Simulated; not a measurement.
Choice of functional: Sn

```yaml
crystal:
  lattice:
    - [-2.91585, 2.91585, 1.59065]
    - [2.91585, -2.91585, 1.59065]
    - [2.91585, 2.91585, -1.59065]
  atoms:
    - { symbol: Sn, position: [0.00000, 0.00000, 0.00000] }
    - { symbol: Sn, position: [0.75000, 0.25000, 0.50000] }
```

Atom numbers follow the list: Sn1, Sn2.

The cell is COD entry 1534488, as deposited and not checked against the literature; nothing was relaxed.

No spin–orbit coupling, which matters for the heavy atoms here.

One fixed cell is solved with several functionals by full-potential LAPW, scalar-relativistically. A positive pressure means that the functional wants a larger cell.

The runs use a Γ-centred 15×15×15 k mesh, Fermi–Dirac smearing of 0.05 eV, basis error target 0.5 meV/atom, no spin polarisation.

Problem. One of the runs gave P (GPa) = -1.78, lowest level at Γ above −25 eV, from the valence-band top or, without a gap, the Fermi level (eV) = -21.52. Which setting was it?
A. PBEsol
B. LDA
C. PBE
D. r²SCAN

Solution. B. The full set:
```
setting  P (GPa)  lowest level at Γ above −25 eV, from the valence-band top or, without a gap, the Fermi level (eV)
    PBE     2.65                                                                                             -21.67
    LDA    -1.78                                                                                             -21.52
 PBEsol    -0.31                                                                                             -21.57
 r²SCAN     1.15                                                                                             -22.43
```

Run times: 4 timed runs behind this (inputs of 2 atoms) needed 79 s to 1.7 min of wall time each, on one thread of Arm Neoverse V1 (where recorded). Launch command of the longest: `dft run input.yaml --threads 1 --pin off --max-ram 2048MiB --backend cpu --events-out ev --progress --plain --runs-dir out`. Some hosts were shared, so the times are rough. The program was a development build.
